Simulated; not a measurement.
Input and command of a calculation (plane waves; scalar-relativistic PAW potentials unless the input names others):

```yaml
crystal:
  lattice:
    - [-3.037909873, 0.0, 0.0]
    - [1.5189549365, -2.6309071245, 0.0]
    - [0.0, 0.0, 16.6365002707]
  atoms:
    - { symbol: Ti, position: [0.6666666667, 0.3333333333, 0.7513355801] }
    - { symbol: Ti, position: [0.3333333333, 0.6666666667, 0.341498774] }
    - { symbol: Ti, position: [0.3333333333, 0.6666666667, 0.6148144293] }
    - { symbol: Ti, position: [0.6666666667, 0.3333333333, 0.2049776232] }
    - { symbol: Al, position: [0.6666666667, 0.3333333333, 0.4781566017] }
    - { symbol: Al, position: [0.3333333333, 0.6666666667, 0.0683197956] }
    - { symbol: C, position: [0.0, 0.0, 0.6830750047] }
    - { symbol: C, position: [0.0, 0.0, 0.2732381986] }
basis:
  ecutwfc: 420
kpoints:
  mp_grid: { grid: [15, 15, 3] }
hamiltonian:
  xc: pbesol
scf:
  occupations: { method: gaussian, width: 0.15 }
  convergence: { dr2_threshold: 1.0e-20 }
  max_iter: 80
output:
  forces: true
  eigenvalues: true
  stress: true
```

```bash
dft run input.yaml --threads 2 --pin off --max-ram 5120MiB --backend cpu --events-out ev --progress --plain --runs-dir out
```

Abridged log:
```
Basis set: ecut = 420 eV, 2575 PW (Γ), exchange–correlation on 48×48×240 points (8 copies of the dense FFT grid, shifted against one another)
Bands: 39, of which v1, the nominal top of the filled ones, is band 31 counted from 1 (30 counted from 0)
Symmetry: 6 space group operations
k-points: 73 of 675 (time reversal used)
SCF iter   1: F=—  HF=-11442.142000 eV  |F-HF|=—  |Δ(HF+E_count)|=         —  Δρ=9.14e-3  dr2=1.80e0  ethr=1.77e-3  ⟨swp⟩=6.4  Hψ=11789  notcnv=0
SCF iter   2: F=—  HF=-11442.124839 eV  |F-HF|=—  |Δ(HF+E_count)|=   1.72e-2  Δρ=4.62e-3  dr2=3.28e-1  ethr=1.77e-3  ⟨swp⟩=2.1  Hψ=3926  notcnv=0  defer=120
SCF iter   3: F=—  HF=-11442.103729 eV  |F-HF|=—  |Δ(HF+E_count)|=   2.11e-2  Δρ=1.88e-3  dr2=4.81e-2  ethr=5.29e-4  ⟨swp⟩=2.1  Hψ=3458  notcnv=0  defer=120
SCF iter   4: F=—  HF=-11442.102310 eV  |F-HF|=—  |Δ(HF+E_count)|=   1.42e-3  Δρ=5.16e-4  dr2=3.34e-3  ethr=7.75e-5  ⟨swp⟩=1.2  Hψ=2787  notcnv=0  defer=119
SCF iter   5: F=—  HF=-11442.102283 eV  |F-HF|=—  |Δ(HF+E_count)|=   2.69e-5  Δρ=2.16e-4  dr2=1.95e-4  ethr=5.38e-6  ⟨swp⟩=1.6  Hψ=2894  notcnv=0  defer=119
SCF iter   6: F=—  HF=-11442.102288 eV  |F-HF|=—  |Δ(HF+E_count)|=   5.31e-6  Δρ=1.74e-4  dr2=6.37e-5  ethr=3.14e-7  ⟨swp⟩=2.0  Hψ=3733  notcnv=0  defer=119
SCF iter   7: F=—  HF=-11442.102272 eV  |F-HF|=—  |Δ(HF+E_count)|=   1.68e-5  Δρ=4.39e-5  dr2=3.16e-6  ethr=1.03e-7  ⟨swp⟩=2.0  Hψ=3692  notcnv=0  defer=119
SCF iter   8: F=—  HF=-11442.102306 eV  |F-HF|=—  |Δ(HF+E_count)|=   3.49e-5  Δρ=1.45e-5  dr2=2.88e-7  ethr=5.10e-9  ⟨swp⟩=2.0  Hψ=3866  notcnv=0  defer=109
   ...
SCF iter  18: F=—  HF=-11442.102307 eV  |F-HF|=—  |Δ(HF+E_count)|=  3.64e-12  Δρ=6.46e-10  dr2=8.94e-16  ethr=1.70e-17 (applied; sched 1.00e-12)  ⟨swp⟩=2.0  Hψ=3738  notcnv=0  defer=120
SCF iter  19: F=—  HF=-11442.102307 eV  |F-HF|=—  |Δ(HF+E_count)|=  7.28e-12  Δρ=3.23e-10  dr2=1.47e-16  ethr=1.44e-18 (applied; sched 1.00e-12)  ⟨swp⟩=2.0  Hψ=3594  notcnv=0  defer=120
SCF iter  20: F=—  HF=-11442.102307 eV  |F-HF|=—  |Δ(HF+E_count)|=  1.82e-12  Δρ=1.59e-10  dr2=6.45e-17  ethr=9.19e-19 (applied; sched 1.00e-12)  ⟨swp⟩=2.0  Hψ=3323  notcnv=0  defer=120
SCF iter  21: F=—  HF=-11442.102307 eV  |F-HF|=—  |Δ(HF+E_count)|=  3.64e-12  Δρ=4.91e-11  dr2=8.84e-18  ethr=9.19e-19 (applied; sched 1.00e-12)  ⟨swp⟩=1.0  Hψ=2734  notcnv=0  defer=120
SCF iter  22: F=—  HF=-11442.102307 eV  |F-HF|=—  |Δ(HF+E_count)|=  1.82e-12  Δρ=2.17e-11  dr2=5.49e-19  ethr=9.19e-19 (applied; sched 1.00e-12)  ⟨swp⟩=1.0  Hψ=2727  notcnv=0  defer=120
SCF iter  23: F=—  HF=-11442.102307 eV  |F-HF|=—  |Δ(HF+E_count)|=  3.64e-12  Δρ=9.03e-12  dr2=1.34e-19  ethr=9.19e-19 (applied; sched 1.00e-12)  ⟨swp⟩=1.0  Hψ=2727  notcnv=0  defer=120
SCF iter  24: F=—  HF=-11442.102307 eV  |F-HF|=—  |Δ(HF+E_count)|=  3.64e-12  Δρ=2.60e-12  dr2=1.49e-20  ethr=9.19e-19 (applied; sched 1.00e-12)  ⟨swp⟩=1.0  Hψ=2727  notcnv=0  defer=120
SCF iter  25: F=-11442.102307 eV  HF=-11442.102307 eV  |F-HF|=1.82e-12  |Δ(HF+E_count)|=  7.28e-12  Δρ=1.09e-12  dr2=2.73e-21  ethr=1.00e-12  ⟨swp⟩=8.0  Hψ=4799  notcnv=0
SCF 1 converged in 25 iterations: F = -11442.102307 eV  dr2 = 2.73e-21
SCF converged after 25 iterations
Free energy (F): -11442.102307 eV
Harris-Foulkes:  -11442.102307 eV  (|F-HF|=1.82e-12)
Internal energy: -11442.041652 eV  (E = F + TS)
E sigma→0 (E₀):  -11442.071979 eV
Entropy (-TS):   -0.060655 eV (-7.582 meV/atom)
Fermi energy:    9.079730 eV
--- Forces (eV/Å), atoms counted from 1 ---
  atom   1  Ti     0.00000000     0.00000000    -0.09834669
  atom   2  Ti     0.00000000     0.00000000     0.06309793
  atom   3  Ti     0.00000000     0.00000000    -0.17805667
  atom   4  Ti     0.00000000     0.00000000    -0.38882557
  atom   5  Al     0.00000000     0.00000000     0.02382761
  atom   6  Al     0.00000000     0.00000000     0.13737647
  atom   7  C      0.00000000     0.00000000     0.31944593
  atom   8  C      0.00000000     0.00000000     0.12148046
--- Stress (GPa, compression-positive) ---
       -2.555146       0.000000       0.000000
        0.000000      -2.555146       0.000000
        0.000000       0.000000      -0.855632
  P = ⅓ Tr σ = -1.9886 GPa (-19.886 kbar)
```

One setting here is needlessly strict: a threshold far tighter than needed (scf.convergence.dr2_threshold: not typed → 1e-20). It leaves the result as it was and can only cost iterations: the run converged in 25 SCF iterations (reference: 9) with an energy at zero smearing within 0.01 meV/atom of the reference's, pressure -1.99 GPa, largest force 0.389 eV/Å, no gap on the mesh. A reference run from the same start on usual settings converged with pressure -1.99 GPa, largest force 0.389 eV/Å, no gap on the mesh.

Time: 32 s on 2 threads of Arm Neoverse V2, on a shared host, peak memory 0.55 GiB.